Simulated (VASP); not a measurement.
# Settings for SiO₂: relaxation of the cell

SiO₂, R32 (no. 155), 9 atoms in the cell. LDA; PAW potentials Si, O (LDA set). VASP 6.6.1. The cell is changed on purpose: volume scaled by 0.95.

Wanted: cell volume within 1 %; lattice lengths within 0.4 %; shortest distances from each atom, periodic images included within 0.02 Å.

What the run is for: cell.

Caution: the series after EDIFF ran at its loose choice, so their scatter is partly unfinished convergence.

The series start from Plane-wave cutoff (eV): 600; k-point mesh: 4 × 4 × 4; Relaxation passes: 2; Ionic threshold (EDIFFG): -0.005; Electronic threshold (eV): 1e-6; Precision mode (PREC): Accurate; Relaxation algorithm: IBRION=2 POTIM=0.5. Each series keeps the choices made before it, and each single choice may use up half of a tolerance. Times cover all steps of a run.

## Plane-wave cutoff (eV)

| Plane-wave cutoff (eV) | Cell volume (Å³) | Lattice lengths, largest deviation against the largest value | Shortest distances from each atom, periodic images included, largest deviation (Å) |
|---|---|---|---|
| 400 | 132.8 | 2.6 % | 0.049 |
| 460 | 140.9 | 0.41 % | 0.003 |
| 520 | 142.2 | 0.048 % | 0.001 |
| 600 | 141.8 | 0.16 % | 0.001 |
| 700 | 141.7 | 0.19 % | 0.001 |
| 840 (reference) | 142.4 | 0 % | 0.000 |

Chosen: 520, the loosest value from which every tighter one stays within half of the tolerance.

## k-point mesh

| k-point mesh | Cell volume (Å³) | Lattice lengths, largest deviation against the largest value | Shortest distances from each atom, periodic images included, largest deviation (Å) | Time (s) |
|---|---|---|---|---|
| 2 × 2 × 2 | 142.5 | 0.076 % | 0.001 | 47 |
| 3 × 3 × 3 | 142.2 | 0.0027 % | 0.000 | 75 |
| 4 × 4 × 4 | 142.2 | 0.00019 % | 0.000 | 133 |
| 5 × 5 × 5 | 142.2 | 0.00019 % | 0.000 | 168 |
| 6 × 6 × 6 (reference) | 142.2 | 0 % | 0.000 | 200 |

Chosen: 2 × 2 × 2.

## Relaxation passes

| Relaxation passes | Cell volume (Å³) | Lattice lengths, largest deviation against the largest value | Shortest distances from each atom, periodic images included, largest deviation (Å) | Time (s) |
|---|---|---|---|---|
| 1 | 142.5 | 0 % | 0.000 | 44 |
| 2 | 142.5 | 0 % | 0.000 | 47 |
| 3 (reference) | 142.5 | 0 % | 0.000 | 55 |

Chosen: 1.

## Ionic threshold (EDIFFG)

| Ionic threshold (EDIFFG) | Cell volume (Å³) | Lattice lengths, largest deviation against the largest value | Shortest distances from each atom, periodic images included, largest deviation (Å) | Time (s) |
|---|---|---|---|---|
| -0.05 | 141.9 | 0.18 % | 0.005 | 22 |
| -0.02 | 142 | 0.14 % | 0.003 | 26 |
| -0.01 | 142.4 | 0.035 % | 0.002 | 30 |
| -0.005 | 142.5 | 0.00057 % | 0.000 | 44 |
| -0.002 (reference) | 142.5 | 0 % | 0.000 | 43 |

Chosen: -0.05.

## Electronic threshold (eV)

| Electronic threshold (eV) | Cell volume (Å³) | Lattice lengths, largest deviation against the largest value | Shortest distances from each atom, periodic images included, largest deviation (Å) | Time (s) |
|---|---|---|---|---|
| 0.0001 | 141.9 | 0.0053 % | 0.001 | 21 |
| 1e-5 | 141.9 | 0.014 % | 0.001 | 23 |
| 1e-6 | 141.9 | 0.0021 % | 0.000 | 22 |
| 1e-7 (reference) | 141.9 | 0 % | 0.000 | 27 |

Chosen: 0.0001.

## Precision mode (PREC)

| Precision mode (PREC) | Cell volume (Å³) | Lattice lengths, largest deviation against the largest value | Shortest distances from each atom, periodic images included, largest deviation (Å) | Time (s) |
|---|---|---|---|---|
| Normal | 141.9 | 0.00019 % | 0.000 | 16 |
| Accurate (reference) | 141.9 | 0 % | 0.000 | 21 |

Chosen: Normal.

## Relaxation algorithm

| Relaxation algorithm | Cell volume (Å³) | Lattice lengths, largest deviation against the largest value | Shortest distances from each atom, periodic images included, largest deviation (Å) | Time (s) |
|---|---|---|---|---|
| IBRION=2 POTIM=0.5 | 141.9 | 0 % | 0.000 | 16 |
| IBRION=2 POTIM=0.2 | 141.9 | 0.0025 % | 0.000 | 16 |
| IBRION=1 POTIM=0.5 | 141.6 | 0.057 % | 0.002 | 14 |
| IBRION=1 POTIM=0.2 | 141.6 | 0.048 % | 0.005 | 14 |

Chosen: IBRION=2 POTIM=0.5; no other choice that stays within half of the tolerance saves 30 % of the time.

## All choices together

| Input | Cell volume (Å³) | Lattice lengths, largest deviation against the largest value | Shortest distances from each atom, periodic images included, largest deviation (Å) |
|---|---|---|---|
| the program's defaults (naive) | 133.7 | 2.3 % | 0.041 |
| chosen settings | 141.9 | 0.17 % | 0.004 |
| reference settings throughout | 142.4 | 0 % | 0.000 |

The tolerance is met.

Values of the reference run: Lattice lengths: 5.274, 5.274, 5.274 Å.

## The input

INCAR.step1:
```
SYSTEM = SiO2
ALGO = Normal
EDIFF = 1E-4
EDIFFG = -0.05
EFERMI = MIDGAP
ENCUT = 520
GGA = CA
GGA_COMPAT = .FALSE.
IBRION = 2
ISIF = 3
ISMEAR = 0
LASPH = .TRUE.
LCHARG = .FALSE.
LREAL = .FALSE.
LWAVE = .FALSE.
NELM = 120
NELMIN = 4
NSW = 80
POTIM = 0.5
PREC = Normal
SIGMA = 0.03
```

INCAR.step2, as INCAR.step1 but for:
```
- EDIFFG = -0.05
- IBRION = 2
- ISIF = 3
- NELMIN = 4
- NSW = 80
- POTIM = 0.5
+ ISIF = 2
```

KPOINTS:
```
Automatic mesh
0
Gamma
  2 2 2
  0 0 0
```

POSCAR.step1:
```
SiO2
1.0
    3.9081764985      2.2563867535      2.5721858330
   -3.9081764985      2.2563867535      2.5721858330
    0.0000000000     -4.5127735070      2.5721858330
Si O
3 6
Direct
    0.2843290800      0.5000000000      0.7156709200
    0.5000000000      0.7156709200      0.2843290800
    0.7156709200      0.2843290800      0.5000000000
    0.3335183350      0.6664816650      0.0000000000
    0.6664816650      0.0000000000      0.3335183350
    0.0000000000      0.3335183350      0.6664816650
    0.6905117700      0.5000000000      0.3094882300
    0.5000000000      0.3094882300      0.6905117700
    0.3094882300      0.6905117700      0.5000000000
```

Commands (each step's output is kept before the next begins):
```
cat potpaw_LDA.64/Si/POTCAR potpaw_LDA.64/O/POTCAR > POTCAR
cp INCAR.step1 INCAR
cp POSCAR.step1 POSCAR
mpirun -np 8 vasp_std > vasp.out
cp CONTCAR POSCAR
cp INCAR.step2 INCAR
mpirun -np 8 vasp_std > vasp.out
```

The chosen input took VASP 6.6.1 16 s on 8 cores (AMD EPYC 9R14 (Zen 4)), a shared host.

## An input that fails: cutoff far too low, on coarse grids (PREC = Low)

It runs to its end, but against the unchanged starting input it is off by 36 % in the cell volume, 14 % in the lattice lengths, 0.367 Å in the shortest distances from each atom, periodic images included.

Changes against the starting input:
```
(all steps)
- PREC = Accurate
- NELM = 120
- ENCUT = 600
+ PREC = Low
+ NELM = 90
+ ENCUT = 280
```
